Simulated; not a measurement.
GaSb: the effect of functional

GaSb:

```
Sb Ga
1.0
    -2.80744    2.80744    1.62191
     2.80744   -2.80744    1.62191
     2.80744    2.80744   -1.62191
Sb Ga
1 1
Direct
  0.00000 0.00000 0.00000
  0.75000 0.25000 0.50000
```

Measurements of this composition are mostly on another form, of space group No. 216.

The cell isn't the ideal one: volume scaled by 1.06.

Alike in all runs:

- Program: an electronic-structure code
- Task: single point
- Potentials or basis: all-electron LAPW, scalar-relativistic
- Cutoff: 217 eV (chosen from the basis error)
- Basis error allowed: 0.001 eV/atom
- k mesh: 10 × 10 × 10
- Occupations: fermi-dirac, width 0.05 eV
- Spin: no spin polarisation

```tsv
functional	pressure (GPa)
LDA	-6.5
PBEsol	-5.3
r2SCAN	?
```

What does the run with functional r2SCAN give?

Pressure -4.1 GPa.

Runs at the PBE level aren't shown here.

Wall times with 2 atoms in the input: PBEsol single point, 46 s; LDA single point, 50 s; r2SCAN single point, 57 s. They ran on one thread of Arm Neoverse V1. This isn't a like-for-like benchmark. The hosts were shared, and the program was a development build.
